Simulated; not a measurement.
**Structures of AlGaN₂: which is lowest?**

Plane-wave DFT with scalar-relativistic PAW potentials, cutoff 420 eV, Γ-centred meshes chosen by cell and gap, Gaussian smearing with energies taken to zero width. Every cell was relaxed (cell and atoms) in a run of its own, within the symmetry of its start. Functional: PBE.

Relaxed structures (starts from databases or built by putting these elements on another compound's sites):
A. P3m1, 4 atoms in the computed cell, a = 3.172 Å, c = 5.143 Å; sites (symmetry × multiplicity) Al 3m. × 1, Ga 3m. × 1, N 3m. × 1 + 3m. × 1; start: database
B. P-4m2, 4 atoms in the computed cell, a = 3.168 Å, c = 4.463 Å; sites (symmetry × multiplicity) Al -4m2 × 1, Ga -4m2 × 1, N 2mm. × 2; start: database

Task: Rank them by energy. Could pressure change the order?

Result:
| structure | group | E − E(lowest) (meV/atom) | V (Å³/atom) | gap on mesh (eV) |
| --- | --- | --- | --- | --- |
| A | P3m1 | 0.0 | 11.20 | 2.69 |
| B | P-4m2 | 6.3 | 11.20 | 2.65 |

A is lowest, 6 meV/atom under B. The two lowest differ in volume by under 3 %, too little for a first-order estimate of what pressure does to that pair (other pairs aren't weighed here); with rigid cells even 3 % in favour of the higher one would need about 3 GPa. Other structures may lie lower than all of these, and vibrations aren't counted.

Time and hardware: of two timed runs behind this (PBE cell relaxation; inputs of 4 atoms), the shorter took 29 s of wall time and the longer 36 s, on one thread of Arm Neoverse V2 or Intel Xeon Platinum 8375C (Ice Lake). Launch command: `dft run input.yaml --threads 1 --pin off --max-ram 2560MiB --backend cpu --events-out ev --progress --plain --runs-dir out`. The hosts were shared with other jobs. The program was a development build.
